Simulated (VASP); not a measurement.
# SrHfO3 (Pm-3m) in VASP: phonons with LDA

Aim: the phonons of SrHfO3 with LDA.

All numbers are computed with VASP 6.6.1; they aren't measurements. Logs are shortened: lines on timing, memory, paths and dates and some standing lists are left out, and cuts for length are marked.

## 1. The crystal as given

The structure is cubic, space group Pm-3m (No. 221). Conventional cell: a = 4.068 Å, b = 4.068 Å, c = 4.068 Å, α = 90.00°, β = 90.00°, γ = 90.00°. Sr (site symmetry m-3m) is surrounded by 12 O at 2.88 Å. Hf (site symmetry m-3m) is surrounded by 6 O at 2.03 Å. O (site symmetry 4/mmm) has 2 Hf at 2.03 Å as nearest neighbours.

The cell comes from a database or a generator and needn't be the stable form of this composition.

## 2. Phonons, LDA

File INCAR:

```
ALGO = Fast
EDIFF = 1E-8
ENCUT = 520
GGA = CA
IBRION = 8
ISIF = 2
ISMEAR = 0
LASPH = True
LCHARG = False
LEPSILON = True
LREAL = False
LWAVE = False
NELM = 100
NSW = 1
PREC = Accurate
SIGMA = 0.01
```

File KPOINTS:

```
k-points
0
Gamma
  6 6 6
```

File POSCAR:

```
SrHfO3
1.0
    4.0681395736      0.0000000000      0.0000000000
    0.0000000000      4.0681395736      0.0000000000
    0.0000000000      0.0000000000      4.0681395736
Sr Hf O
1 1 3
Direct
    0.5000000000      0.5000000000      0.5000000000
    0.0000000000      0.0000000000      0.0000000000
    0.0000000000      0.5000000000      0.0000000000
    0.0000000000      0.0000000000      0.5000000000
    0.5000000000      0.0000000000      0.0000000000
```

Potentials or basis: VASP PAW LDA potentials, release 64 (Sr_sv, Hf_pv, O).

Run with:

```console
cat potpaw_LDA.64/Sr_sv/POTCAR potpaw_LDA.64/Hf_pv/POTCAR potpaw_LDA.64/O/POTCAR > POTCAR
mpirun -np 1 vasp_std > vasp.out
```

OUTCAR:

```text
EDIFF = 1E-8
   ENCUT = 520
   GGA = CA
   IBRION = 8
   ISIF = 2
   ISMEAR = 0
   LASPH = True
   LEPSILON = True
   LREAL = False
   NELM = 100
   NSW = 1
   PREC = Accurate

 ion  position               nearest neighbor table
   1  0.500  0.500  0.500-   3 2.88   4 2.88   5 2.88   3 2.88   5 2.88   4 2.88   5 2.88   5 2.88
                             3 2.88   4 2.88   3 2.88   4 2.88   2 3.52   2 3.52   2 3.52   2 3.52
   2  0.000  0.000  0.000-   3 2.03   4 2.03   5 2.03   4 2.03   3 2.03   5 2.03   1 3.52   1 3.52
                             1 3.52   1 3.52   1 3.52   1 3.52   1 3.52   1 3.52
   3  0.000  0.500  0.000-   2 2.03   2 2.03   1 2.88   1 2.88   1 2.88   1 2.88
   4  0.000  0.000  0.500-   2 2.03   2 2.03   1 2.88   1 2.88   1 2.88   1 2.88
   5  0.500  0.000  0.000-   2 2.03   2 2.03   1 2.88   1 2.88   1 2.88   1 2.88

  LATTYP: Found a simple cubic cell.
 ALAT       =     4.0681395736

  Lattice vectors:

 A1 = (   4.0681395736,   0.0000000000,   0.0000000000)
 A2 = (   0.0000000000,   4.0681395736,   0.0000000000)
 A3 = (   0.0000000000,   0.0000000000,   4.0681395736)

Analysis of symmetry for initial positions (statically):
=====================================================================
 Subroutine PRICEL returns:
 Original cell was already a primitive cell.

 Routine SETGRP: Setting up the symmetry group for a
 simple cubic supercell.

 Subroutine GETGRP returns: Found 48 space group operations
 (whereof 48 operations were pure point group operations)
 out of a pool of 48 trial point group operations.

The static configuration has the point symmetry O_h .

Analysis of symmetry for dynamics (positions and initial velocities):
=====================================================================
 Subroutine PRICEL returns:
 Original cell was already a primitive cell.

 Routine SETGRP: Setting up the symmetry group for a
 simple cubic supercell.

 Subroutine GETGRP returns: Found 48 space group operations
 (whereof 48 operations were pure point group operations)
 out of a pool of 48 trial point group operations.

The dynamic configuration has the point symmetry O_h .

 Subroutine INISYM returns: Found 48 space group operations
 (whereof 48 operations are pure point group operations),
 and found     1 'primitive' translations

----------------------------------------------------------------------------------------

                                     Primitive cell

  volume of cell :      67.3267

  direct lattice vectors                    reciprocal lattice vectors
     4.068139574  0.000000000  0.000000000     0.245812608  0.000000000  0.000000000
     0.000000000  4.068139574  0.000000000     0.000000000  0.245812608  0.000000000
     0.000000000  0.000000000  4.068139574     0.000000000  0.000000000  0.245812608

  length of vectors
     4.068139574  4.068139574  4.068139574     0.245812608  0.245812608  0.245812608

  position of ions in fractional coordinates (direct lattice)
     0.500000000  0.500000000  0.500000000
     0.000000000  0.000000000  0.000000000
     0.000000000  0.500000000  0.000000000
     0.000000000  0.000000000  0.500000000
     0.500000000  0.000000000  0.000000000

  ion indices of the primitive-cell ions
   primitive index   ion index
                 1           1
                 2           2
[... 732 lines left out ...]
     0.00000 -0.00000 -0.01069

 MACROSCOPIC STATIC DIELECTRIC TENSOR (including local field effects in DFT)
 ------------------------------------------------------
           4.451854     0.000000     0.000000
          -0.000000     4.451854     0.000000
          -0.000000    -0.000000     4.451854
 ------------------------------------------------------

 PIEZOELECTRIC TENSOR (including local field effects)  for field in x, y, z        (e  Angst)
          XX          YY          ZZ          XY          YZ          ZX
  --------------------------------------------------------------------------------
  x     0.00000     0.00000     0.00000     0.00000     0.00000     0.00000
  y     0.00000     0.00000     0.00000     0.00000     0.00000     0.00000
  z     0.00000     0.00000     0.00000     0.00000     0.00000     0.00000

 PIEZOELECTRIC TENSOR (including local field effects)  for field in x, y, z        (C/m^2)
          XX          YY          ZZ          XY          YZ          ZX
  --------------------------------------------------------------------------------
  x     0.00000     0.00000     0.00000     0.00000     0.00000     0.00000
  y     0.00000     0.00000     0.00000     0.00000     0.00000     0.00000
  z     0.00000     0.00000     0.00000     0.00000     0.00000     0.00000

 BORN EFFECTIVE CHARGES (including local field effects) (in |e|, cummulative output)
 ---------------------------------------------------------------------------------
 ion    1
    1     2.57939    -0.00000    -0.00000
    2    -0.00000     2.57939     0.00000
    3    -0.00000     0.00000     2.57939
 ion    2
    1     5.76165     0.00000    -0.00000
    2     0.00000     5.76165     0.00000
    3     0.00000     0.00000     5.76165
 ion    3
    1    -1.87654     0.00000     0.00000
    2    -0.00000    -4.58795     0.00000
    3    -0.00000     0.00000    -1.87654
 ion    4
    1    -1.87654     0.00000    -0.00000
    2    -0.00000    -1.87654     0.00000
    3     0.00000     0.00000    -4.58795
 ion    5
    1    -4.58795    -0.00000     0.00000
    2    -0.00000    -1.87654     0.00000
    3     0.00000     0.00000    -1.87654

 INTERNAL STRAIN TENSOR FOR ION    5 for displacements in x,y,z  (eV/Angst):
          X           Y           Z          XY          YZ          ZX
  --------------------------------------------------------------------------------
  x     0.00000     0.00000     0.00000     0.00000     0.00000     0.00000
  y     0.00000     0.00000     0.00000     0.00000     0.00000     0.00000
  z     0.00000     0.00000     0.00000     0.00000     0.00000     0.00000

 SECOND DERIVATIVES (NOT SYMMETRIZED)
 ------------------------------------
               1X          1Y          1Z          2X          2Y          2Z          3X          3Y          3Z          4X          4Y          4Z          5X          5Y          5Z
  1X    -1.658848   -0.000000    0.000000    3.232383   -0.000000    0.000000   -1.347682    0.000000   -0.000000   -1.347682    0.000000   -0.000000    1.121829    0.000000    0.000000
  1Y    -0.000000   -1.658848    0.000000   -0.000000    3.232383    0.000000    0.000000    1.121829    0.000000    0.000000   -1.347682   -0.000000    0.000000   -1.347682   -0.000000
  1Z    -0.000000    0.000000   -1.658848    0.000000    0.000000    3.232383    0.000000   -0.000000   -1.347682   -0.000000    0.000000    1.121829    0.000000   -0.000000   -1.347682
  2X     3.237427    0.000000    0.000000  -13.785891    0.000000    0.000000   -0.143685   -0.000000   -0.000000   -0.143685   -0.000000    0.000000   10.835833    0.000000    0.000000
  2Y     0.000000    3.237427    0.000000   -0.000000  -13.785891    0.000000    0.000000   10.835833    0.000000   -0.000000   -0.143685    0.000000   -0.000000   -0.143685   -0.000000
  2Z     0.000000    0.000000    3.237427    0.000000    0.000000  -13.785891    0.000000   -0.000000   -0.143685   -0.000000   -0.000000   10.835833   -0.000000    0.000000   -0.143685
  3X    -1.346703    0.000000    0.000000   -0.150770    0.000000    0.000000   -1.673396    0.000000    0.000000   -0.839689    0.000000    0.000000    4.010559    0.000000    0.000000
  3Y     0.000000    1.117479   -0.000000   -0.000000   10.826309    0.000000    0.000000  -19.954332   -0.000000    0.000000    4.005272    0.000000   -0.000000    4.005272   -0.000000
  3Z     0.000000    0.000000   -1.346703    0.000000    0.000000   -0.150770    0.000000    0.000000   -1.673396    0.000000    0.000000    4.010559    0.000000    0.000000   -0.839689
  4X    -1.346703    0.000000    0.000000   -0.150770    0.000000    0.000000   -0.839689    0.000000    0.000000   -1.673396    0.000000    0.000000    4.010559    0.000000    0.000000
  4Y     0.000000   -1.346703    0.000000    0.000000   -0.150770    0.000000    0.000000    4.010559    0.000000    0.000000   -1.673396    0.000000    0.000000   -0.839689    0.000000
  4Z    -0.000000   -0.000000    1.117479    0.000000   -0.000000   10.826309   -0.000000   -0.000000    4.005272   -0.000000    0.000000  -19.954332    0.000000    0.000000    4.005272
  5X     1.117479    0.000000   -0.000000   10.826309    0.000000    0.000000    4.005272   -0.000000   -0.000000    4.005272    0.000000    0.000000  -19.954332   -0.000000   -0.000000
  5Y     0.000000   -1.346703    0.000000    0.000000   -0.150770    0.000000    0.000000    4.010559    0.000000    0.000000   -0.839689    0.000000    0.000000   -1.673396    0.000000
  5Z     0.000000    0.000000   -1.346703    0.000000    0.000000   -0.150770    0.000000    0.000000   -0.839689    0.000000    0.000000    4.010559    0.000000    0.000000   -1.673396

 Eigenvectors and eigenvalues of the dynamical matrix
 ----------------------------------------------------

   1 f  =   18.382126 THz   115.498304 2PiTHz  613.161723 cm-1    76.022330 meV
             X         Y         Z           dx          dy          dz
      2.034070  2.034070  2.034070     0.019393    0.020634   -0.000000
      0.000000  0.000000  0.000000     0.101125    0.107597    0.000000
      0.000000  2.034070  0.000000     0.133685   -0.691744   -0.000000
      0.000000  0.000000  2.034070     0.133685    0.142240   -0.000000
      2.034070  0.000000  0.000000    -0.650136    0.142240   -0.000000
[... 105 lines left out ...]
  15 f/i=    1.531605 THz     9.623358 2PiTHz   51.088845 cm-1     6.334207 meV
             X         Y         Z           dx          dy          dz
      2.034070  2.034070  2.034070    -0.132289    0.073424   -0.717693
      0.000000  0.000000  0.000000     0.035404   -0.019650    0.192072
      0.000000  2.034070  0.000000     0.079392   -0.018988    0.430713
      0.000000  0.000000  2.034070     0.079392   -0.044064    0.185598
      2.034070  0.000000  0.000000     0.034211   -0.044064    0.430713

--------------------------------------------------------------------------------------------------------

 MACROSCOPIC STATIC DIELECTRIC TENSOR IONIC CONTRIBUTION
 ------------------------------------------------------
           5.043858     0.000000     0.000000
           0.000000     5.043858    -0.000000
           0.000000    -0.000000     5.043858
 ------------------------------------------------------

 ELASTIC MODULI CONTR FROM IONIC RELAXATION (kBar)
 Direction    XX          YY          ZZ          XY          YZ          ZX
 --------------------------------------------------------------------------------
 XX           0.0000      0.0000      0.0000      0.0000      0.0000      0.0000
 YY           0.0000      0.0000      0.0000      0.0000      0.0000      0.0000
 ZZ           0.0000      0.0000      0.0000      0.0000      0.0000      0.0000
 XY           0.0000      0.0000      0.0000      0.0000      0.0000      0.0000
 YZ           0.0000      0.0000      0.0000      0.0000      0.0000      0.0000
 ZX           0.0000      0.0000      0.0000      0.0000      0.0000      0.0000
 --------------------------------------------------------------------------------

 PIEZOELECTRIC TENSOR IONIC CONTR  for field in x, y, z        (C/m^2)
          XX          YY          ZZ          XY          YZ          ZX
  --------------------------------------------------------------------------------
  x     0.00000     0.00000     0.00000     0.00000     0.00000     0.00000
  y     0.00000     0.00000     0.00000     0.00000     0.00000     0.00000
  z     0.00000     0.00000     0.00000     0.00000     0.00000     0.00000
```

It took 22 min on 1 thread of Intel Xeon Platinum 8259CL at 2.50GHz (Skylake/Cascade Lake), shared host; peak memory 0.45 GiB.

What came out:

```
Electronic dielectric tensor (diagonal)                 : 4.45
Born charges (mean of the diagonal)                     : Sr +2.58; Hf +5.76; O -2.78 e
Highest phonon frequency at Γ, LO-TO splitting left out : 613 cm⁻¹
Most unstable mode                                      : 51i cm⁻¹
```

Phonon frequencies in cm⁻¹ (negative: imaginary):
| q point | frequencies |
| --- | --- |
| (0.000, 0.000, 0.000) | -51 -51 -51 0 0 0 119 119 119 186 186 186 613 613 613 |

Electronic dielectric tensor:
```
4.45 0.00 0.00
0.00 4.45 0.00
0.00 0.00 4.45
```

Born effective charge tensors (e):
atom 1, Sr
```
2.58 0.00 0.00
0.00 2.58 0.00
0.00 0.00 2.58
```
atom 2, Hf
```
5.76 0.00 0.00
0.00 5.76 0.00
0.00 0.00 5.76
```
atom 3, O
```
-1.88  0.00  0.00
 0.00 -4.59  0.00
 0.00  0.00 -1.88
```
atom 4, O
```
-1.88  0.00  0.00
 0.00 -1.88  0.00
 0.00  0.00 -4.59
```
atom 5, O
```
-4.59  0.00  0.00
 0.00 -1.88  0.00
 0.00  0.00 -1.88
```

Caveat: some modes are imaginary. Spin-orbit coupling is left out, which matters for the levels of Hf.
